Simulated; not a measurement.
Ge2Mo:

```xyz
3
Lattice="-1.6601 1.6601 4.0932 1.6601 -1.6601 4.0932 1.6601 1.6601 -4.0932" Properties=species:S:1:pos:R:3 pbc="T T T"
Mo    0.0000    0.0000    0.0000
Ge    0.0000    0.0000    2.7697
Ge    0.0000    0.0000    5.4167
```

The cell comes from a database or a generator and needn't be the stable form of this composition.

```yaml
Program: an electronic-structure code
Task: relaxation of cell and atoms
Functional: RPBE
Potentials_or_basis: built-in PAW
Cutoff: "420 eV (not typed: the program's choice for these potentials)"
k_mesh: 11 × 11 × 11
Occupations: fermi-dirac, width 0.05 eV
Spin: no spin polarisation
```

At the start: volume 15.04 Å³/atom.

**Question.** Where does the relaxation end?

**Answer.** It ends after 6 steps and the volume is 15.64 Å³/atom (+4.0 %); space group I4/mmm (No. 139, to 0.05 Å).

Step by step:
```
step  energy change (eV)  largest force (eV/Å)  volume (Å³)
   1              0.0000                0.1389        45.12
   2             -0.0240                0.0561        48.09
   3             -0.0377                0.0230        47.00
   4             -0.0378                0.0075        46.93
   5             -0.0378                0.0003        46.93
   6             -0.0383                0.0002        46.93
```

Final structure:
```
CELL_PARAMETERS angstrom
-1.67765 1.67765 4.16886
1.67765 -1.67765 4.16886
1.67765 1.67765 -4.16886
ATOMIC_POSITIONS crystal
Mo 0.00000 0.00000 0.00000
Ge 0.33834 0.33834 0.00000
Ge 0.66166 0.66166 0.00000
```

Caveat: the plane-wave basis is chosen anew once the cell has moved, so the energies of steps on either side of that aren't comparable; the PAW data sets come from PBE, with cores solved anew for the run's functional, which leaves a small shift of forces and pressure.

The RPBE cell relaxation behind this (3 atoms in its input) needed 25 s of wall time on 2 threads of Arm Neoverse V2, with a peak memory of 0.46 GiB. Command: `dft run input.yaml --threads 2 --pin off --max-ram 5632MiB --backend cpu --events-out ev --progress --plain --runs-dir out`. The host was shared, so the time is rough. The program was a development build.
